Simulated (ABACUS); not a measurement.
# TaRu (P4/mmm) in ABACUS: notebook

One crystal, TaRu, is run at these levels: PBE; tasks: equation of state.

Program: ABACUS 3.10.1. These are calculated values, not measurements. Logs are shortened: lines on timing, memory, paths and dates and some standing lists are left out, and cuts for length are marked.

## (1) The structure

Symmetry: P4/mmm, No. 123, tetragonal system. The conventional cell has a = 3.053 Å, b = 3.053 Å, c = 3.389 Å, α = 90.00°, β = 90.00°, γ = 90.00°. Ta (site symmetry 4/mmm) has 8 Ru at 2.74 Å and 4 Ta at 3.05 Å as nearest neighbours. Ru (site symmetry 4/mmm) has 8 Ta at 2.74 Å and 4 Ru at 3.05 Å as nearest neighbours.

## (2) Equation of state, PBE, 14.85 Å³/atom (volume scaled by 0.94)

File INPUT:

```
INPUT_PARAMETERS
suffix              TaRu
calculation         scf
basis_type          lcao
pseudo_dir          ./
orbital_dir         ./
symmetry            1
dft_functional      pbe
ecutwfc             100
pseudo_rcut         10
nspin               1
nbands              19
ks_solver           genelpa
smearing_method     fd
smearing_sigma      0.00367493
scf_thr             1e-07
scf_nmax            100
mixing_type         broyden
mixing_beta         0.7
cal_force           1
cal_stress          1
out_mul             1
```

File STRU:

```
ATOMIC_SPECIES
Ta 180.9479 Ta.upf
Ru 101.0700 Ru.upf

NUMERICAL_ORBITAL
Ta_confined-atom_7au_2s1p1d.orb
Ru_confined-atom_7au_2s1p1d.orb

LATTICE_CONSTANT
1.8897261246

LATTICE_VECTORS
2.9906763899 0.0000000000 0.0000000000
0.0000000000 2.9906763899 0.0000000000
0.0000000000 0.0000000000 3.3198173224

ATOMIC_POSITIONS
Direct

Ta
0.0
1
0.5000000000 0.5000000000 0.5000000000 1 1 1

Ru
0.0
1
0.0000000000 0.0000000000 0.0000000000 1 1 1
```

File KPT:

```
K_POINTS
0
Gamma
9 9 8 0 0 0
```

Potentials or basis: PseudoDojo NC SR 0.4.1 PBE standard, SZ LCAO (the cutoffs set its grid).

Launch:

```
$ OMP_NUM_THREADS=1 mpirun -np 4 abacus > log
```

running log:

```text
ABACUS v3.10.1

               Atomic-orbital Based Ab-initio Computation at UStc

 ------------------------------------------------------------------------------------

 READING GENERAL INFORMATION
                           global_out_dir = OUT.TaRu/
                           global_in_card = INPUT
                               pseudo_dir = ./
                              orbital_dir = ./
                                    DSIZE = 4
                                    GSIZE = 1

 READING UNITCELL INFORMATION
                                    ntype = 2
                  lattice constant (Bohr) = 1.88973
              lattice constant (Angstrom) = 1

 READING ATOM TYPE 1
                               atom label = Ta
                      L=0, number of zeta = 2
                      L=1, number of zeta = 1
                      L=2, number of zeta = 1
             number of atom for this type = 1

 READING ATOM TYPE 2
                               atom label = Ru
                      L=0, number of zeta = 2
                      L=1, number of zeta = 1
                      L=2, number of zeta = 1
             number of atom for this type = 1

                        TOTAL ATOM NUMBER = 2
DIRECT COORDINATES
    atom                   x                   y                   z     mag                  vx                  vy                  vz
taud_Ta1            0.5000000000        0.5000000000        0.5000000000  0.0000        0.0000000000        0.0000000000        0.0000000000
taud_Ru1            0.0000000000        0.0000000000        0.0000000000  0.0000        0.0000000000        0.0000000000        0.0000000000

                          Volume (Bohr^3) = 200.378
                             Volume (A^3) = 29.6929

 Lattice vectors: (Cartesian coordinate: in unit of a_0)
             +2.99068                  +0                  +0
                   +0            +2.99068                  +0
                   +0                  +0            +3.31982
 Reciprocal vectors: (Cartesian coordinate: in unit of 2 pi/a_0)
            +0.334373                  -0                  +0
                   -0           +0.334373                  -0
                   +0                  -0           +0.301221
 The esolver type has been set to : ksdft_lcao

                PAO radial cut off (Bohr) = 10

 Read in pseudopotential file is Ta.upf
                     pseudopotential type = NC
          exchange-correlation functional = PBE
                 nonlocal core correction = 1
                        valence electrons = 13
                                     lmax = 3
                           number of zeta = 4
                     number of projectors = 8
                           L of projector = 0
                           L of projector = 0
                           L of projector = 1
                           L of projector = 1
                           L of projector = 2
                           L of projector = 2
                           L of projector = 3
                           L of projector = 3
                PAO radial cut off (Bohr) = 10

 Read in pseudopotential file is Ru.upf
                     pseudopotential type = NC
          exchange-correlation functional = PBE
                 nonlocal core correction = 1
                        valence electrons = 16
                                     lmax = 2
                           number of zeta = 4
                     number of projectors = 6
                           L of projector = 0
                           L of projector = 0
                           L of projector = 1
                           L of projector = 1
                           L of projector = 2
                           L of projector = 2
     initial pseudo atomic orbital number = 20

 SETUP THE ELECTRONS NUMBER
            electron number of element Ta = 13
      total electron number of element Ta = 13
            electron number of element Ru = 16
      total electron number of element Ru = 16
            AUTOSET number of electrons:  = 29
                           occupied bands = 15
                                   NLOCAL = 20
                                   NBANDS = 19
                                   NBANDS = 19
                                   NLOCAL = 20

%%%%%%%%%%%%%%%%%%%%%%%%%%%%%%%%%%%%%%%%%%%%%%%%%%%%%%%%%%%%%%%%%%%%%%%%%%%%%%%%%%%%%%%%%%%%%%%%%%%%%%%%%%
 Warning: the number of valence electrons in pseudopotential > 5 for Ta: [Xe] 4f14 5d3 6s2
 Warning: the number of valence electrons in pseudopotential > 8 for Ru: [Kr] 4d7 5s1
 Pseudopotentials with additional electrons can yield (more) accurate outcomes, but may be less efficient.
 If you're confident that your chosen pseudopotential is appropriate, you can safely ignore this warning.
%%%%%%%%%%%%%%%%%%%%%%%%%%%%%%%%%%%%%%%%%%%%%%%%%%%%%%%%%%%%%%%%%%%%%%%%%%%%%%%%%%%%%%%%%%%%%%%%%%%%%%%%%%

[... 66 lines left out ...]
       6  0.11111111  0.11111111  0.00000000  0.0062      10
[... 22 lines left out ...]
      29  0.44444444  0.33333333  0.12500000  0.0247     112
      30  0.44444444  0.44444444  0.12500000  0.0123     121
[... 45 further k points ...]

                               nkstot now = 75
[... K-POINTS DIRECT COORDINATES: 75 rows ...]

           k-point number in this process = 75
       minimum distributed K point number = 75
[... stars of the k points ...]

[... K-POINTS CARTESIAN COORDINATES: 75 rows ...]

[... K-POINTS DIRECT COORDINATES: 75 rows ...]

 SETUP PLANE WAVES FOR WAVE FUNCTIONS
     energy cutoff for wavefunc (unit:Ry) = 100
              fft grid for wave functions = [ 36, 36, 40 ]
                    number of plane waves = 4361
                         number of sticks = 293

 PARALLEL PW FOR WAVE FUNCTIONS
     PROC   COLUMNS(POT)             PW
        1             73           1089
        2             73           1089
        3             74           1094
        4             73           1089
 --------------- sum -------------------
        4            293           4361

 SET NONLOCAL PSEUDOPOTENTIAL PROJECTORS
 SET NONLOCAL PSEUDOPOTENTIAL PROJECTORS
 max number of nonlocal projetors among all species is 8

 -------------------------------------------
 SELF-CONSISTENT
 -------------------------------------------

 SETUP SEARCHING RADIUS FOR PROGRAM TO SEARCH ADJACENT ATOMS
                  longest orb rcut (Bohr) = 7
   longest nonlocal projector rcut (Bohr) = 2.3
                     search radius (Bohr) = 18.6
              searching radius is (Bohr)) = 18.6
         searching radius unit is (Bohr)) = 1.89
                         PeriodicBoundary = 1
                        Radius(unit:lat0) = 9.84
                                   glayer = [ 5, 5, 4 ]
                             glayer_minus = [ 4, 4, 3 ]

Find the coordinate range of the input atom(unit:lat0).
                                  min_tau = [ -12, -12, -9.96 ]
                                  max_tau = [ 13.5, 13.5, 11.6 ]
                                BoxNumber = [ 9, 9, 7 ]

 SETUP EXTENDED REAL SPACE GRID FOR GRID INTEGRATION
                          real space grid = [ 36, 36, 40 ]
                 big cell numbers in grid = [ 9, 9, 8 ]
             meshcell numbers in big cell = [ 4, 4, 5 ]
                        extended fft grid = [ 12, 12, 9 ]
                dimension of extened grid = [ 34, 34, 27 ]
                            UnitCellTotal = 125
              Atom number in sub-FFT-grid = 2
    Local orbitals number in sub-FFT-grid = 20
                                ParaV.nnr = 6650
                                 init_chg = atomic

 LCAO ALGORITHM --------------- ION=   1  ELEC=   1--------------------------------

 Density error is 0.0286743856824
----------------------------------------------------------
     Energy           Rydberg                 eV
----------------------------------------------------------
 E_KohnSham     -332.1670852725      -4519.3650477572
 E_Harris       -333.6162892259      -4539.0824790882
 E_Fermi        1.7754626228         24.1564082555
----------------------------------------------------------
[... 91 lines left out ...]
 Density error is 3.56356696291e-08
----------------------------------------------------------
     Energy           Rydberg                 eV
----------------------------------------------------------
 E_KohnSham     -332.2031515385      -4519.8557544809
 E_KS(sigma->0) -332.2023072508      -4519.8442673574
 E_Harris       -332.2031496906      -4519.8557293390
 E_band         -7.2912836242        -99.2030030230
 E_one_elec     -51.5526333734       -701.4095607830
 E_Hartree      46.7225895510        635.6934432094
 E_xc           -64.3366187011       -875.3446043885
 E_Ewald        -263.0348004396      -3578.7720582719
 E_entropy(-TS) -0.0016885754        -0.0229742470
 E_descf        0.0000000000         0.0000000000
 E_exx          0.0000000000         0.0000000000
 E_Fermi        1.7681738311         24.0572391574
----------------------------------------------------------

 charge density convergence is achieved
 final etot is -4519.8557545 eV
 EFERMI = 24.057239157 eV

 STATE ENERGY(eV) AND OCCUPATIONS    NSPIN == 1
 1/75 kpoint (Cartesian) = 0.0000 0.0000 0.0000 (852 pws)
       1       -48.5291     0.00308642
       2       -43.8914     0.00308642
       3       -18.7227     0.00308642
       4       -18.6502     0.00308642
       5       -18.6502     0.00308642
       6       -10.5523     0.00308642
[... 104 lines left out ...]
       6       -10.5557      0.0123457
[... 11 lines left out ...]
      18        27.2167    4.45333e-30
      19        28.7123    4.55599e-43

[... levels at 69 further k points ...]

 correction force for each atom along direction 1 is -7.35893e-15
 correction force for each atom along direction 2 is 5.98708e-15
 correction force for each atom along direction 3 is -1.26605e-14
------------------------------------------------------------------------------------------
 TOTAL-FORCE (eV/Angstrom)
------------------------------------------------------------------------------------------
                       Ta1         0.0000000000         0.0000000000         0.0000000000
                       Ru1         0.0000000000         0.0000000000         0.0000000000
------------------------------------------------------------------------------------------

----------------------------------------------------------------
 TOTAL-STRESS (KBAR)
----------------------------------------------------------------
       196.0655564215         0.0000000000        -0.0000000000
         0.0000000000       196.0655564215        -0.0000000000
         0.0000000000        -0.0000000000       264.3024703970
----------------------------------------------------------------
 TOTAL-PRESSURE: 218.811194 KBAR

 --------------------------------------------
 !FINAL_ETOT_IS -4519.8557544809054889 eV
 --------------------------------------------
```

It took 2 s on 4 MPI ranks of Intel Xeon 6975P-C (Granite Rapids), shared host; peak memory 0.36 GiB.

The run converged, but some of its settings lie outside the range that counts as converged, so its numbers aren't taken as properties of the crystal.

Results:

```yaml
Free_energy: -4519.8558 eV
Pressure: 21.9 GPa
Band_gap_on_the_k_mesh: none (metal or under the smearing width)
Mulliken_charges: Ta +0.21; Ru -0.21 e
```

Caveat: the atomic orbitals were generated for these runs and aren't a published set; Mulliken charges move with the basis; the basis of atomic orbitals isn't converged, which shifts pressures, moduli and gaps.

## (3) Equation of state, PBE, 15.16 Å³/atom (volume scaled by 0.96)

INPUT is that of step 2.

STRU, as its differences from that of step 2:

```diff
@@ -12,5 +12,5 @@
 LATTICE_VECTORS
-2.9906763899 0.0000000000 0.0000000000
-0.0000000000 2.9906763899 0.0000000000
-0.0000000000 0.0000000000 3.3198173224
+3.0117381852 0.0000000000 0.0000000000
+0.0000000000 3.0117381852 0.0000000000
+0.0000000000 0.0000000000 3.3431970880
```

KPT is that of step 2.

Potentials or basis: PseudoDojo NC SR 0.4.1 PBE standard, SZ LCAO (the cutoffs set its grid).

Launch:

```
$ OMP_NUM_THREADS=1 mpirun -np 4 abacus > log
```

Wall time 2.1 s (4 MPI ranks of Intel Xeon 6975P-C (Granite Rapids), shared host); peak memory 0.36 GiB.

These settings aren't checked as converged: the numbers below hold their error.

What came out:

* Free energy: -4519.9269 eV
* Pressure: 14.3 GPa
* Band gap on the k mesh: none (metal or under the smearing width)
* Mulliken charges: Ta +0.21; Ru -0.21 e

Caveat: the atomic orbitals were generated for these runs and aren't a published set; Mulliken charges move with the basis; the basis of atomic orbitals isn't converged, which shifts pressures, moduli and gaps.

## (4) Equation of state, PBE, 15.48 Å³/atom (volume scaled by 0.98)

INPUT is that of step 3.

STRU, as its differences from that of step 3:

```diff
@@ -12,5 +12,5 @@
 LATTICE_VECTORS
-3.0117381852 0.0000000000 0.0000000000
-0.0000000000 3.0117381852 0.0000000000
-0.0000000000 0.0000000000 3.3431970880
+3.0325094497 0.0000000000 0.0000000000
+0.0000000000 3.0325094497 0.0000000000
+0.0000000000 0.0000000000 3.3662543482
```

KPT is that of step 3.

Launch:

```
$ OMP_NUM_THREADS=1 mpirun -np 4 abacus > log
```

Run time: 2.9 s. Hardware: 4 MPI ranks of Intel Xeon 6975P-C (Granite Rapids), shared host; peak memory 0.36 GiB.

These settings aren't checked as converged: the numbers below hold their error.

Results:

```yaml
Free_energy: -4519.9697 eV
Pressure: 7.5 GPa
Band_gap_on_the_k_mesh: none (metal or under the smearing width)
Mulliken_charges: Ta +0.21; Ru -0.21 e
```

Caveat: the atomic orbitals were generated for these runs and aren't a published set; Mulliken charges move with the basis; the basis of atomic orbitals isn't converged, which shifts pressures, moduli and gaps.

## (5) Equation of state, PBE, 15.79 Å³/atom

INPUT is that of step 4.

STRU, as its differences from that of step 4:

```diff
@@ -12,5 +12,5 @@
 LATTICE_VECTORS
-3.0325094497 0.0000000000 0.0000000000
-0.0000000000 3.0325094497 0.0000000000
-0.0000000000 0.0000000000 3.3662543482
+3.0530000000 0.0000000000 0.0000000000
+0.0000000000 3.0530000000 0.0000000000
+0.0000000000 0.0000000000 3.3890000000
```

KPT is that of step 4.

Launch:

```
$ OMP_NUM_THREADS=1 mpirun -np 4 abacus > log
```

Run time: 3.1 s. Hardware: 4 MPI ranks of Intel Xeon 6975P-C (Granite Rapids), shared host; peak memory 0.36 GiB.

These settings aren't checked as converged: the numbers below hold their error.

What came out:

```yaml
Free_energy: -4519.9872 eV
Pressure: 1.5 GPa
Band_gap_on_the_k_mesh: none (metal or under the smearing width)
Mulliken_charges: Ta +0.22; Ru -0.22 e
```

Caveat: the atomic orbitals were generated for these runs and aren't a published set; Mulliken charges move with the basis; the basis of atomic orbitals isn't converged, which shifts pressures, moduli and gaps.

## (6) Equation of state, PBE, 16.11 Å³/atom (volume scaled by 1.02)

INPUT is that of step 5.

STRU, as its differences from that of step 5:

```diff
@@ -12,5 +12,5 @@
 LATTICE_VECTORS
-3.0530000000 0.0000000000 0.0000000000
-0.0000000000 3.0530000000 0.0000000000
-0.0000000000 0.0000000000 3.3890000000
+3.0732191323 0.0000000000 0.0000000000
+0.0000000000 3.0732191323 0.0000000000
+0.0000000000 0.0000000000 3.4114443627
```

KPT is that of step 5.

Potentials or basis: PseudoDojo NC SR 0.4.1 PBE standard, SZ LCAO (the cutoffs set its grid).

Launch:

```
$ OMP_NUM_THREADS=1 mpirun -np 4 abacus > log
```

Run time: 3.8 s. Hardware: 4 MPI ranks of Intel Xeon 6975P-C (Granite Rapids), shared host; peak memory 0.36 GiB.

The run converged, but some of its settings lie outside the range that counts as converged, so its numbers aren't taken as properties of the crystal.

Results:

```
Free energy            : -4519.9822 eV
Pressure               : -3.9 GPa
Band gap on the k mesh : none (metal or under the smearing width)
Mulliken charges       : Ta +0.22; Ru -0.22 e
```

Caveat: the atomic orbitals were generated for these runs and aren't a published set; Mulliken charges move with the basis; the basis of atomic orbitals isn't converged, which shifts pressures, moduli and gaps.

## (7) Equation of state, PBE, 16.43 Å³/atom (volume scaled by 1.04)

INPUT is that of step 6.

STRU, as its differences from that of step 6:

```diff
@@ -12,5 +12,5 @@
 LATTICE_VECTORS
-3.0732191323 0.0000000000 0.0000000000
-0.0000000000 3.0732191323 0.0000000000
-0.0000000000 0.0000000000 3.4114443627
+3.0931756599 0.0000000000 0.0000000000
+0.0000000000 3.0931756599 0.0000000000
+0.0000000000 0.0000000000 3.4335972195
```

KPT is that of step 6.

Launch:

```
$ OMP_NUM_THREADS=1 mpirun -np 4 abacus > log
```

Run time: 3 s. Hardware: 4 MPI ranks of Intel Xeon 6975P-C (Granite Rapids), shared host; peak memory 0.36 GiB.

The run converged, but some of its settings lie outside the range that counts as converged, so its numbers aren't taken as properties of the crystal.

Results:

```yaml
Free_energy: -4519.9570 eV
Pressure: -8.8 GPa
Band_gap_on_the_k_mesh: none (metal or under the smearing width)
Mulliken_charges: Ta +0.23; Ru -0.23 e
```

Caveat: the atomic orbitals were generated for these runs and aren't a published set; Mulliken charges move with the basis; the basis of atomic orbitals isn't converged, which shifts pressures, moduli and gaps.

## (8) Equation of state, PBE, 16.74 Å³/atom (volume scaled by 1.06)

INPUT is that of step 7.

STRU, as its differences from that of step 7:

```diff
@@ -12,5 +12,5 @@
 LATTICE_VECTORS
-3.0931756599 0.0000000000 0.0000000000
-0.0000000000 3.0931756599 0.0000000000
-0.0000000000 0.0000000000 3.4335972195
+3.1128779469 0.0000000000 0.0000000000
+0.0000000000 3.1128779469 0.0000000000
+0.0000000000 0.0000000000 3.4554678552
```

KPT is that of step 7.

Launch:

```
$ OMP_NUM_THREADS=1 mpirun -np 4 abacus > log
```

Wall time 2.6 s (4 MPI ranks of Intel Xeon 6975P-C (Granite Rapids), shared host); peak memory 0.36 GiB.

The run converged, but some of its settings lie outside the range that counts as converged, so its numbers aren't taken as properties of the crystal.

Results:

```yaml
Free_energy: -4519.9137 eV
Pressure: -13.1 GPa
Band_gap_on_the_k_mesh: none (metal or under the smearing width)
Mulliken_charges: Ta +0.23; Ru -0.23 e
```

Caveat: the atomic orbitals were generated for these runs and aren't a published set; Mulliken charges move with the basis; the basis of atomic orbitals isn't converged, which shifts pressures, moduli and gaps.

## (9) Equation of state, PBE

Potentials or basis: PseudoDojo NC SR 0.4.1 PBE standard, SZ LCAO (the cutoffs set its grid).

No new run: the results of the series are fitted here.

The run converged, but some of its settings lie outside the range that counts as converged, so its numbers aren't taken as properties of the crystal.

What came out:

* Equilibrium volume: 15.88 Å³/atom
* Bulk modulus at fixed shape and positions: 279 GPa
* Pressure derivative of the bulk modulus: 4.6

Caveat: the atomic orbitals were generated for these runs and aren't a published set; the cell was scaled at fixed shape and fractional positions, which overstates the stiffness of a crystal with free parameters, most of all of layers and chains; the basis of atomic orbitals isn't converged, which shifts pressures, moduli and gaps.
